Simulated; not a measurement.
A run of the program:

input.yaml

```yaml
crystal:
  lattice:
    - [-1.9275, 1.9275, 4.9925]
    - [1.9275, -1.9275, 4.9925]
    - [1.9275, 1.9275, -4.9925]
  atoms:
    - { symbol: Fe, position: [0.25, 0.75, 0.5], spin: 3.0 }
    - { symbol: Fe, position: [0.75, 0.25, 0.5], spin: 3.0 }
    - { symbol: Ca, position: [0.0, 0.0, 0.0] }
    - { symbol: P, position: [0.6357, 0.6357, 0.0] }
    - { symbol: P, position: [0.3643, 0.3643, 0.0] }
hamiltonian:
  xc: pbe
  pseudopotentials: { kind: paw }
magnetization:
  spin_polarized: true
  initial_magnetization: 6.0
  spin_locking: { lock_magnetization: hard }
kpoints:
  mp_grid: { grid: [8, 8, 8] }
scf:
  occupations: { method: fermi_dirac, width: 0.05 }
  lower_state_search: "off"
output:
  forces: true
  stress: true
  eigenvalues: true
```

Potentials or basis: built-in PAW.

The run is started by

```bash
$ dft run input.yaml --threads 2 --pin off --max-ram 5632MiB --backend cpu --events-out ev --progress --plain --runs-dir out
```

Hardware: 2 threads of Arm Neoverse V2, on a shared host.

**Question.** How long does it take, and how much memory?

**Answer.** It took 11 s on 2 threads of Arm Neoverse V2, on a shared host, peak memory 0.5 GiB. Counts: scf iterations 11, plane waves 1477, k points 59, bands 35.
